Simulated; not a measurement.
Wires are cut from relaxed bulk AlAs (P6_3mc, not its usual structure, 23.49 Å³/atom, gap on the mesh 1.70 eV); atoms and period are relaxed, and energies count from that bulk. Caps count from half an H2 molecule.

All numbers below come from DFT PBE, scalar-relativistic, plane waves, PAW.

Plane waves to 420 eV, a k mesh through Γ of 1×1×5 on the computed 16-atom cell and Gaussian smearing (0.05 eV); no spin polarisation.

Start ([001] wire, 6 host atoms a period with H caps):

```xyz
16
Lattice="13.6000 0.0000 0.0000 0.0000 15.1000 0.0000 0.0000 0.0000 6.6412" Properties=species:S:1:pos:R:3 pbc="T T T"
Al    7.8104    7.3434    0.0046
Al    5.7896    6.1766    3.3252
Al    7.8104    9.6768    3.3252
As    7.8104    7.3434    2.4925
As    5.7896    6.1766    5.8130
As    7.8104    9.6768    5.8130
H     9.1154    6.5899    6.1080
H     5.7896    4.6697    2.7874
H     4.4846    6.9301    2.7874
H     6.5054   10.4303    2.7874
H     9.1154   10.4303    2.7874
H     9.0502    6.6276    3.0033
H     5.7896    4.7451    6.3239
H     4.5498    6.8924    6.3239
H     6.5706   10.3926    6.3239
H     9.0502   10.3926    6.3239
```

Task: Relax it.

Result: The free energy falls by 32 meV/atom.

- excess energy (eV per host atom): 0.601
- line energy (eV/Å): 0.526
- period (Å): 6.857
- gap on the mesh (eV): 4.18
- highest filled level or Fermi level under vacuum (eV): 6.45

Relaxed structure:
```yaml
crystal:
  lattice:
    - [13.60000, 0.00000, 0.00000]
    - [0.00000, 15.10000, 0.00000]
    - [0.00000, 0.00000, 6.85745]
  atoms:
    - { symbol: Al, position: [0.58133, 0.48265, 0.02018] }
    - { symbol: Al, position: [0.41489, 0.39927, 0.48518] }
    - { symbol: Al, position: [0.57821, 0.65420, 0.48518] }
    - { symbol: As, position: [0.55321, 0.49729, 0.37463] }
    - { symbol: As, position: [0.43571, 0.41260, 0.85510] }
    - { symbol: As, position: [0.57592, 0.63127, 0.85509] }
    - { symbol: H, position: [0.67826, 0.43223, 0.95295] }
    - { symbol: H, position: [0.43924, 0.29856, 0.43309] }
    - { symbol: H, position: [0.31345, 0.44639, 0.43096] }
    - { symbol: H, position: [0.48210, 0.70969, 0.43112] }
    - { symbol: H, position: [0.68717, 0.68565, 0.43293] }
    - { symbol: H, position: [0.64520, 0.44949, 0.44479] }
    - { symbol: H, position: [0.42250, 0.32282, 0.95083] }
    - { symbol: H, position: [0.34505, 0.45561, 0.94243] }
    - { symbol: H, position: [0.48928, 0.68050, 0.94256] }
    - { symbol: H, position: [0.65569, 0.68643, 0.95074] }
```

The gap is read on a mesh, which can miss the band edges, so it can be too wide.

Each run keeps its start's symmetry and one magnetic start, so lower states can exist.

The run took 86 s on 4 threads of Arm Neoverse V1 (shared host), peak memory 1.5 GiB.